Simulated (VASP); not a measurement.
The system is SrFe2As2.

```
CELL_PARAMETERS angstrom
0.00000 2.78915 6.14825
2.75875 0.00000 6.14825
2.75875 2.78915 0.00000
ATOMIC_POSITIONS crystal
Sr 0.00000 0.00000 0.00000
Fe 0.75000 0.75000 0.75000
Fe 0.25000 0.25000 0.25000
As 0.36120 0.36120 0.63880
As 0.63880 0.63880 0.36120
```

Base run:

```yaml
Program: VASP 6.6.1
Functional: PBEsol
Potentials_or_basis: VASP PAW PBE potentials, release 64 (Sr_sv, Fe, As)
Cutoff: 700 eV
k_mesh: 6 × 6 × 6
Occupations: fermi-dirac, width 0.02 eV
Spin: collinear spin, ferromagnetic start
Starting_moments: "[0.0, 2.5, 2.5, 0.0, 0.0] μB"
```

Its results: band gap on the k mesh none (metal or under the smearing width); pressure -8.6 GPa; net moment 1.31 μB per cell; site moments Sr +0.00; Fe +0.69; As -0.04 μB; largest force 1.343 eV/Å.

Task: The run is repeated on the same cell with these changes: cutoff from 700 eV to 520 eV; k mesh from 6 × 6 × 6 to 9 × 9 × 9. What comes out?

Result: Band gap on the k mesh none (metal or under the smearing width); pressure -8.7 GPa; net moment 1.11 μB per cell; site moments Sr +0.00; Fe +0.59; As -0.04 μB; largest force 1.433 eV/Å.

Caveats: the PAW data sets were made with another functional, which shifts forces and pressure a little; only a ferromagnetic start was run, and an antiferromagnetic order may lie lower in energy.

Run times: of two timed runs behind this (inputs of 5 atoms), the shorter needed 3.9 min of wall time and the longer 7.7 min, on one MPI rank of Intel Xeon 6975P-C (Granite Rapids). Launch command: `mpirun -np 1 vasp_std > vasp.out`. The hosts were shared with other jobs.
